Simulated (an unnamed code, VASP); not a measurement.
# Cross-check of Bi2Pd (Urvantsevite) between VASP and the unnamed code

One calculation is typed for both programs; each brings its own data sets. How far apart do they land? The cell is taken from a series of runs on this material, whose earlier steps may have relaxed, scaled, displaced or heated it; both programs get it as it stands.

Main program and level: unnamed code; plane waves, with VASP 6.6.1 beside it; PBEsol, spin-orbit coupling.

### 1. The structure

The structure is tetragonal, space group I4/mmm (No. 139). The conventional cell has a = 3.362 Å, b = 3.362 Å, c = 12.983 Å, α = 90.00°, β = 90.00°, γ = 90.00°. Nearest to Bi lie 4 Pd at 2.97 Å. Nearest to Pd lie 8 Bi at 2.97 Å. Farther neighbours are not listed.

Coordinates:

```xyz
3
Lattice="-1.6810 1.6810 6.4915 1.6810 -1.6810 6.4915 1.6810 1.6810 -6.4915" Properties=species:S:1:pos:R:3 pbc="T T T"
Bi    0.0000    0.0000    4.7128
Bi    0.0000    0.0000    8.2702
Pd    0.0000    0.0000    0.0000
```

### 2. VASP: relaxation of cell and atoms, PBEsol, spin-orbit coupling

The relaxed volume is the usual yardstick between codes: in a stiff, nearly cubic crystal its relative difference is about their pressure difference at one cell divided by the bulk modulus.

Lines of VASP's logs that name or quote its potential files are left out.

Contents of INCAR:

```
SYSTEM = Bi2Pd
PREC = Accurate
ENCUT = 500
EDIFF = 1E-07
NELM = 200
ISMEAR = 0
SIGMA = 0.1
LREAL = .FALSE.
ALGO = Normal
GGA = PS
LNONCOLLINEAR = .TRUE.
MAGMOM = 0 0 0 0 0 0 0 0 0
NBANDS = 52
GGA_COMPAT = .FALSE.
LASPH = .TRUE.
LSORBIT = .TRUE.
LMAXMIX = 4
LORBIT = 11
LWAVE = .FALSE.
LCHARG = .FALSE.
ISIF = 3
IBRION = 2
NSW = 80
EDIFFG = -0.005
NELMIN = 4
KPAR = 2
```

Contents of POSCAR:

```
Bi2Pd
1.0
   -1.6810000000      1.6810000000      6.4915000000
    1.6810000000     -1.6810000000      6.4915000000
    1.6810000000      1.6810000000     -6.4915000000
Bi Pd
2 1
Direct
    0.3630000000      0.3630000000      0.0000000000
    0.6370000000      0.6370000000      0.0000000000
    0.0000000000      0.0000000000      0.0000000000
```

Contents of KPOINTS:

```
Automatic mesh
0
Gamma
10 10 10
0 0 0
```

The projector-augmented-wave data sets are Bi_d and Pd (PBE family, release 64).

On the command line:

```
mpirun -np 2 vasp_ncl
```

Numbers of over 12 decimals in the logs are rounded to 6 here.

What it wrote:

```text
[banner, memory and clock lines left out]
running    2 mpi-ranks, on    1 nodes
 distrk:  each k-point on    1 cores,    2 groups
 distr:  one band on    1 cores,    1 groups

 POSCAR found type information on POSCAR BiPd
 POSCAR found :  2 types and       3 ions
|                                                                             |
|               ----> ADVICE to this user running VASP <----                  |
|                                                                             |
|     You enforced a specific xc type in the INCAR file but a different       |
|     [... a line on the potential file left out ...]
|     I HOPE YOU KNOW WHAT YOU ARE DOING!                                     |
|                                                                             |

 LDA part: xc-table for (Slater+PW92), standard interpolation
 POSCAR, INCAR and KPOINTS ok, starting setup
 FFT: planning ... GRIDC
 FFT: planning ... GRID_SOFT
 FFT: planning ... GRID
 WAVECAR not read
 entering main loop
       N       E                     dE             d eps       ncg     rms          rms(c)
DAV:   1     0.482297545735E+03    0.48230E+03   -0.19084E+04 10672   0.186E+03
DAV:   2     0.476287704051E+02   -0.43467E+03   -0.41931E+03 10616   0.547E+02
DAV:   3    -0.134334683237E+02   -0.61062E+02   -0.58293E+02 11800   0.206E+02
DAV:   4    -0.168318244911E+02   -0.33984E+01   -0.33399E+01 12572   0.487E+01
DAV:   5    -0.170006888036E+02   -0.16886E+00   -0.16872E+00 15008   0.105E+01    0.441E+00
DAV:   6    -0.168526597857E+02    0.14803E+00   -0.33342E-01 11824   0.449E+00    0.225E+00
DAV:   7    -0.168222203659E+02    0.30439E-01   -0.81876E-02 12308   0.291E+00    0.120E+00
DAV:   8    -0.168112968132E+02    0.10924E-01   -0.49256E-02 13200   0.166E+00    0.341E-01
DAV:   9    -0.168106738914E+02    0.62292E-03   -0.60319E-03 14764   0.654E-01    0.943E-02
DAV:  10    -0.168106730912E+02    0.80020E-06   -0.51325E-04 12248   0.165E-01    0.371E-02
DAV:  11    -0.168106653907E+02    0.77005E-05   -0.51076E-05 15100   0.443E-02    0.190E-02
DAV:  12    -0.168106620053E+02    0.33854E-05   -0.10282E-05 13436   0.304E-02    0.252E-03
DAV:  13    -0.168106617605E+02    0.24476E-06   -0.79095E-07 12588   0.103E-02    0.142E-03
DAV:  14    -0.168106615401E+02    0.22040E-06   -0.11254E-07  8484   0.269E-03    0.846E-04
DAV:  15    -0.168106613100E+02    0.23012E-06   -0.19489E-08  6180   0.136E-03    0.224E-04
DAV:  16    -0.168106612912E+02    0.18784E-07   -0.73645E-09  6064   0.103E-03
   1 F= -.16810661E+02 E0= -.16806096E+02  d E =-.168107E+02  mag=    -0.0000     0.0000    -0.0000
[... from here on, the cycles between the ionic steps are left out ...]
   2 F= -.16813331E+02 E0= -.16808834E+02  d E =-.266961E-02  mag=    -0.0000     0.0000    -0.0000
   6 F= -.16816606E+02 E0= -.16812212E+02  d E =-.302347E-02  mag=    -0.0000     0.0000    -0.0000
   7 F= -.16816659E+02 E0= -.16812265E+02  d E =-.525211E-04  mag=     0.0000    -0.0000    -0.0000
   8 F= -.16816677E+02 E0= -.16812283E+02  d E =-.708029E-04  mag=     0.0000    -0.0000     0.0000
   9 F= -.16816695E+02 E0= -.16812301E+02  d E =-.180113E-04  mag=     0.0000     0.0000     0.0000
  10 F= -.16816732E+02 E0= -.16812339E+02  d E =-.552483E-04  mag=     0.0000    -0.0000    -0.0000
  11 F= -.16816731E+02 E0= -.16812337E+02  d E =-.535218E-04  mag=    -0.0000     0.0000     0.0000
  12 F= -.16816744E+02 E0= -.16812351E+02  d E =-.670470E-04  mag=     0.0000     0.0000    -0.0000
  13 F= -.16816744E+02 E0= -.16812351E+02  d E =-.670851E-04  mag=    -0.0000     0.0000     0.0000
  14 F= -.16816750E+02 E0= -.16812358E+02  d E =-.610135E-05  mag=    -0.0000    -0.0000    -0.0000
 ZBRENT: can't locate minimum, use default step
 trial-energy change:   -0.000006  1 .order   -0.000007   -0.000008   -0.000006
 step:   1.1186(harm=  1.2270)  dis= 0.00005  next Energy=   -16.816761 (dE=-0.165E-04)
 bond charge predicted
       N       E                     dE             d eps       ncg     rms          rms(c)
DAV:   1    -0.168171175497E+02   -0.36747E-03   -0.10222E-02 12344   0.112E+00    0.110E-01
DAV:   2    -0.168168517972E+02    0.26575E-03   -0.10712E-03 11876   0.450E-01    0.596E-02
DAV:   3    -0.168167743213E+02    0.77476E-04   -0.16651E-04 11960   0.173E-01    0.271E-02
DAV:   4    -0.168167506314E+02    0.23690E-04   -0.71274E-05 12892   0.104E-01    0.668E-03
DAV:   5    -0.168167520674E+02   -0.14360E-05   -0.18144E-05 12384   0.418E-02    0.483E-03
DAV:   6    -0.168167523404E+02   -0.27297E-06   -0.12864E-06 12516   0.952E-03    0.213E-03
DAV:   7    -0.168167524316E+02   -0.91225E-07   -0.14965E-07  8780   0.337E-03
  15 F= -.16816752E+02 E0= -.16812362E+02  d E =-.836325E-05  mag=    -0.0000     0.0000    -0.0000
 curvature:  -1.06 expect dE=-0.491E-05 dE for cont linesearch -0.446E-06
 trial: gam= 0.00000 g(F)=  0.183E-06 g(S)=  0.444E-05 ort =-0.445E-05 (trialstep = 0.447E+00)
 search vector abs. value=  0.463E-05
 reached required accuracy - stopping structural energy minimisation
```

OUTCAR, selected parts (step 2):

```text
ion  position               nearest neighbor table
   1  0.363  0.363  0.000-   3 2.97   3 2.97   3 2.97   3 2.97   2 3.56   2 3.78   2 3.78   2 3.78
                             2 3.78
   2  0.637  0.637  0.000-   3 2.97   3 2.97   3 2.97   3 2.97   1 3.56   1 3.78   1 3.78   1 3.78
                             1 3.78
   3  0.000  0.000  0.000-   2 2.97   2 2.97   2 2.97   1 2.97   2 2.97   1 2.97   1 2.97   1 2.97

  LATTYP: Found a body centered tetragonal cell.
 ALAT       =     3.3620000000
 C/A-ratio  =     3.8616894706

 Subroutine GETGRP returns: Found 16 space group operations
 (whereof 16 operations were pure point group operations)

The static configuration has the point symmetry D_4h.

 Found    102 irreducible k-points:

   k-points           NKPTS =    102   k-points in BZ     NKDIM =    102   number of bands    NBANDS=     52

   dimension x,y,z NGX =    50 NGY =   50 NGZ =   50
   dimension x,y,z NGXF=   100 NGYF=  100 NGZF=  100

   ENCUT  =  500.0 eV  36.75 Ry    6.06 a.u.  12.60 12.60 12.60*2*pi/ulx,y,z

   NELECT =      40.0000    total number of electrons

 k-points in reciprocal lattice and weights: Automatic mesh
   0.00000000  0.00000000  0.00000000       0.001
   0.10000000  0.00000000  0.00000000       0.008
   0.20000000  0.00000000  0.00000000       0.008
   0.30000000  0.00000000  0.00000000       0.008
   0.40000000  0.00000000  0.00000000       0.008
   0.50000000  0.00000000 -0.00000000       0.004
   0.10000000  0.10000000  0.00000000       0.008
   0.20000000  0.10000000 -0.00000000       0.016
   0.30000000  0.10000000  0.00000000       0.016
[...]
-0.40000000 -0.40000000  0.40000000       0.002
   0.50000000  0.50000000  0.50000000       0.001

 average (electrostatic) potential at core
       1-101.7286       2-101.7286       3 -71.7833

 E-fermi :   8.9277

 k-point     1 :       0.0000    0.0000    0.0000
  band No.  band energies     occupation
    ...
     32       5.8459      1.00000
     33       6.2835      1.00000
     34       6.2835      1.00000
     35       6.3587      1.00000
     36       6.3587      1.00000
     37       9.3878      0.00000
     38       9.3878      0.00000
     39      11.2310      0.00000
     40      11.2310      0.00000
     41      11.7357      0.00000
    ...

 k-point     2 :       0.1000    0.0000    0.0000
  band No.  band energies     occupation
    ...
     32       5.8287      1.00000
     33       6.2689      1.00000
     34       6.2689      1.00000
     35       6.2824      1.00000
     36       6.2824      1.00000
     37       8.9777      0.23979
     38       8.9777      0.23979
     39      10.1036      0.00000
     40      10.1036      0.00000
     41      11.3199      0.00000
    ...

 k-point     3 :       0.2000    0.0000    0.0000
  band No.  band energies     occupation
    ...
     36       6.2549      1.00000
     37       7.6500      1.00000
     38       7.6500      1.00000
     39       8.4588      1.00000
     40       8.4588      1.00000
     41      11.1174      0.00000
     42      11.1174      0.00000
     43      12.2351      0.00000
     44      12.2351      0.00000
     45      12.8459      0.00000
    ...

  Total        0.0110510      0.0110510      0.0056699      0.0000000      0.0000000     -0.0000000
  in kB        0.2411776      0.2411776      0.1237389      0.0000000      0.0000000     -0.0000000
  external PRESSURE =       0.2020314 kB  Pullay stress =       0.0000000 kB

  energy-cutoff  :      500.00
  volume of cell :       73.41
      direct lattice vectors                 reciprocal lattice vectors
    -1.688055327  1.688055327  6.440844943     0.000000000  0.296198822  0.077629566
     1.688055327 -1.688055327  6.440844943     0.296198822  0.000000000  0.077629566
     1.688055327  1.688055327 -6.440844943     0.296198822  0.296198822  0.000000000

 POSITION                                       TOTAL-FORCE (eV/Angst)
 -----------------------------------------------------------------------------------
      0.00000      0.00000      4.70178        -0.000000     -0.000000      0.001377
      0.00000      0.00000      8.17991        -0.000000     -0.000000     -0.001377
      0.00000      0.00000     12.88169         0.000000      0.000000     -0.000000
 -----------------------------------------------------------------------------------
    total drift:                               -0.000000     -0.000000     -0.000000

  FREE ENERGIE OF THE ION-ELECTRON SYSTEM (eV)
  ---------------------------------------------------
  free  energy   TOTEN  =       -16.8167524316 eV

  energy  without entropy=      -16.8079721099  energy(sigma->0) =      -16.81236227

 reached required accuracy - stopping structural energy minimisation

 Spin-Orbit-Coupling matrix elements
 Ion:    1  E_soc:     -1.6217383
 Ion:    2  E_soc:     -1.6217383
 Ion:    3  E_soc:     -0.0413264

 total charge
# of ion       s       p       d       tot
------------------------------------------
    1        1.534   1.310   9.937  12.781
    2        1.534   1.310   9.937  12.781
    3        0.397   0.385   8.620   9.401
--------------------------------------------------
tot          3.465   3.005  28.494  34.963

 magnetization (x)
# of ion       s       p       d       tot
------------------------------------------
    1        0.000   0.000   0.000   0.000
    2        0.000   0.000   0.000   0.000
    3        0.000   0.000   0.000   0.000
--------------------------------------------------
tot          0.000   0.000   0.000   0.000

 magnetization (y)
# of ion       s       p       d       tot
------------------------------------------
    1       -0.000   0.000  -0.000  -0.000
    2       -0.000   0.000  -0.000  -0.000
    3       -0.000   0.000   0.000   0.000
--------------------------------------------------
tot         -0.000   0.000  -0.000  -0.000

 magnetization (z)
# of ion       s       p       d       tot
------------------------------------------
    1        0.000   0.000   0.000   0.000
    2        0.000   0.000   0.000   0.000
    3        0.000   0.000   0.000   0.000
--------------------------------------------------
tot          0.000   0.000   0.000   0.000

[... 3 further parts left out ...]
```

(Part 1 of 2 ends here.)

[Lines on the potential files, build, host, timing and source positions are cut from VASP's logs without a mark.]

[Logs are printed without paths, hosts, clocks, repeated set-up lines and the standing remarks that a program may print on its own settings, such as how far it seeks lower states.]

[Hosts, paths, dates, database ids (printed as entryN), source tags and the programs' standing remarks are cut or masked in the printed files.]

[VASP runs that did not converge can be left out without a line of their own.]
